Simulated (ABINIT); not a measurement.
The system is AlP.

```
P Al
1.0
     3.86348    0.00000    0.00000
    -1.93174    3.34587    0.00000
     0.00000    0.00000    6.34144
P Al
2 2
Direct
  0.66667 0.33333 0.87493
  0.33333 0.66667 0.37493
  0.66667 0.33333 0.50007
  0.33333 0.66667 0.00007
```

Measurements of this composition are mostly on another form, of space group No. 216.

Base run:

- Program: ABINIT 10.8.3 (patched build)
- Functional: PBE
- Potentials or basis: JTH PAW PBE v2.0
- Cutoff: 544 eV
- k mesh: 8 × 8 × 4
- Occupations: fermi-dirac, width 0.05 eV
- Spin: no spin polarisation

Its results: band gap on the k mesh 1.94 eV, indirect (least direct gap 2.41 eV); pressure 1.6 GPa.

Problem. After a change of settings the same cell gave: band gap on the k mesh 1.80 eV, indirect (least direct gap 2.26 eV); pressure -2.0 GPa. Which change was it?
A. functional from PBE to LDA; potentials or basis from JTH PAW PBE v2.0 to JTH PAW LDA v2.0
B. functional from PBE to r2SCAN; cutoff from 544 eV to 653 eV; fine-grid cutoff from 1088.46 eV to 1251.72 eV
C. functional from PBE to PBEsol

Solution. A.

Wall times with 4 atoms in the input: PBE single point, 32 s; LDA band structure, 62 s; PBEsol band structure, 79 s; r2SCAN band structure, 5.2 min. They ran on one thread of Intel Xeon Platinum 8259CL (Skylake/Cascade Lake). This isn't a like-for-like benchmark. The hosts were shared with other jobs, which can slow a run.
